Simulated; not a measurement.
Theory: DFT, PBE, PAW with the program's default frozen-core files, scalar-relativistic.

Each compound is held at the geometry listed; prototypes and MP cells needn't be known phases (conventional cell, sites, settings):

YS: Fm-3m, a = 5.49 Å, b = 5.49 Å, c = 5.49 Å, α = 90.00°, β = 90.00°, γ = 90.00°; Y 4b (0.500 0.000 0.000), S 4a (0.000 0.000 0.000); COD 1539528, reported; 8×8×8 k mesh, smearing 0.01 eV, no spin
PbS: Fm-3m, a = 5.93 Å, b = 5.93 Å, c = 5.93 Å, α = 90.00°, β = 90.00°, γ = 90.00°; Pb 4a (0.000 0.000 0.000), S 4b (0.500 0.000 0.000); COD 9000001, reported; 8×8×8 k mesh, smearing 0.01 eV, no spin
PtS: Fm-3m, a = 5.05 Å, b = 5.05 Å, c = 5.05 Å, α = 90.00°, β = 90.00°, γ = 90.00°; Pt 4a (0.000 0.000 0.000), S 4b (0.500 0.000 0.000); rocksalt type, relaxed by us; 13×13×13 k mesh, smearing 0.05 eV, no spin
ZnS: Fm-3m, a = 5.10 Å, b = 5.10 Å, c = 5.10 Å, α = 90.00°, β = 90.00°, γ = 90.00°; Zn 4a (0.000 0.000 0.000), S 4b (0.500 0.000 0.000); rocksalt type, relaxed by us; 15×15×15 k mesh, smearing 0.05 eV, no spin
CeS: Fm-3m, a = 5.68 Å, b = 5.68 Å, c = 5.68 Å, α = 90.00°, β = 90.00°, γ = 90.00°; Ce 4a (0.000 0.000 0.000), S 4b (0.500 0.000 0.000); MP-relaxed cell mp-1096; 10×10×10 k mesh, smearing 0.03 eV, no spin
MnS: Fm-3m, a = 5.22 Å, b = 5.22 Å, c = 5.22 Å, α = 90.00°, β = 90.00°, γ = 90.00°; Mn 4a (0.000 0.000 0.000), S 4b (0.500 0.000 0.000); COD 9005930, reported; 12×12×12 k mesh, smearing 0.05 eV, cell moment 4.7 μB from parallel starts
MgS: Fm-3m, a = 5.20 Å, b = 5.20 Å, c = 5.20 Å, α = 90.00°, β = 90.00°, γ = 90.00°; Mg 4a (0.000 0.000 0.000), S 4b (0.500 0.000 0.000); COD 9008672, reported; 10×10×10 k mesh, smearing 0.03 eV, no spin

Where the f shell is localised, expect the real compound to differ from this run without U.

Semilocal functionals give too small gaps and can close them; gaps under 0.4 eV may also close off the mesh.

No spin–orbit coupling, which matters for the heavy atoms here.

The table gives the Bader charge on S.

```
   compound   charge      gap
 YS (Fm-3m)  -1.65 e     none
PbS (Fm-3m)        ?  0.35 eV
PtS (Fm-3m)  -0.28 e     none
ZnS (Fm-3m)        ?     none
CeS (Fm-3m)  -1.48 e     none
MnS (Fm-3m)  -1.18 e     none
MgS (Fm-3m)  -1.67 e  2.79 eV
```

(1) What belongs in the row "PbS (Fm-3m)", column "charge"?

(2) What belongs in the row "ZnS (Fm-3m)", column "charge"?

## Answers

(1) -1.00 e.

(2) -0.95 e.

Timing: 7 timed runs behind this (inputs of 2 atoms) needed 6.6 to 20 s of wall time each (median 12 s), on one thread (processor not recorded). The program was a development build.
